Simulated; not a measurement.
**CdHg$_{3}$Te$_{4}$: where the heat goes in a short trajectory**

Theory: DFT PBEsol, scalar-relativistic, plane waves, PAW. Cutoff 420 eV, shifted (0.5, 0.5, 0.5 steps) 2×2×2 k-points, Fermi–Dirac smearing of 0.052 eV. The mesh is coarse. Spin–orbit coupling is left out, which can shift energies with elements as heavy as these. No spin polarisation.

16 atoms start on the lattice sites below (V = 556.0 Å³, 1.01 times the source cell's; static pressure -0.40 GPa, largest force component 0.04 eV/Å) with velocities drawn for 600 K; Langevin thermostat aiming at the same temperature, fixed cell, 49 steps of 3 fs.

```
Cd Hg Te
1.0
    -6.52644    6.52644    0.00000
     0.00000    6.52644   -6.52644
    -6.52644    0.00000   -6.52644
Cd Hg Te
2 6 8
Direct
  0.50000 0.50000 0.50000
  0.00000 0.00000 0.00000
  0.00000 0.50000 0.00000
  0.50000 0.00000 0.50000
  0.00000 0.00000 0.50000
  0.50000 0.50000 0.00000
  0.00000 0.50000 0.50000
  0.50000 0.00000 0.00000
  0.62478 0.62478 0.12566
  0.12478 0.12478 0.62566
  0.62478 0.12566 0.62478
  0.12478 0.62566 0.12478
  0.12566 0.62478 0.62478
  0.62566 0.12478 0.12478
  0.62478 0.62478 0.62478
  0.12478 0.12478 0.12478
```

```csv
t (fs),T (K),kinetic energy (meV/atom),potential energy over the first frame (meV/atom),P with the kinetic part (GPa)
0.0,562,72.7,0.0,-0.18
9.0,352,45.5,1.8,-0.24
18.0,465,60.1,5.3,-0.16
27.0,342,44.2,8.9,-0.18
36.0,409,52.9,11.8,-0.12
45.0,475,61.4,15.9,-0.04
54.0,390,50.5,21.8,0.00
63.0,392,50.7,28.8,0.09
72.0,492,63.6,35.4,0.23
81.0,503,65.0,41.7,0.33
90.0,633,81.9,48.5,0.47
99.0,676,87.4,56.2,0.58
108.0,619,80.0,62.5,0.63
117.0,575,74.3,65.1,0.62
126.0,582,75.2,64.9,0.60
135.0,719,92.9,64.6,0.64
144.0,758,98.0,61.1,0.60
```

T counts 3N degrees of freedom. Means over every step of the second half, not only the rows shown: T = 641 K, kinetic energy 82.9 meV/atom, potential energy 57.2 meV/atom, P = 0.55 GPa.

Problem. Does the potential energy follow equipartition for harmonic vibrations?

Solution. In a harmonic crystal each vibration holds as much potential as kinetic energy on average; T is counted on all 3N degrees of freedom here, and the thermostat also drives the centre of mass, which has no potential energy, so the share is (N − 1)/N of the kinetic energy, 77.7 meV/atom. The run has 57.2, a ratio of 0.74. The deficit can mean that slow modes haven't yet taken up their share, that the thermostat is still feeding kinetic energy, or that the atoms found a lower arrangement than the start. So short a run gives a rough mean.

Problem. Split the rise of pressure into the kinetic part and the rest. Can a thermal Grüneisen parameter be estimated?

Solution. The program counts the kinetic part as N k_B T/V = 0.25 GPa. The pressure lies 0.96 GPa over the static one in all, so the forces add 0.70 GPa. For a harmonic mode with ω ∝ V^(−γ) and an amplitude that scales with the cell, the forces add (2γ − 2/3)U/V, which needs no equipartition; when U equals the kinetic energy K, this and the kinetic part 2K/(3V) sum to the Mie–Grüneisen γE_th/V. With U = N × 57.2 meV, γ = 1/3 + V ΔP_forces/(2U) = 1.67, for harmonic vibrations a mean over the modes weighted by their potential energy, for uniform scaling of the cell (in a layered or otherwise anisotropic crystal this differs from γ under hydrostatic pressure). Most solids fall between 1 and 3, and tetrahedral, framework and layered ones often lower; anharmonic motion and pressure swings in a cell of 16 atoms make this value uncertain by tenths or more.

Cost: 1 run of about 34 core-minutes (earlier runs that led there not counted), on Intel Xeon Processor @ 2.70GHz (shared hosts).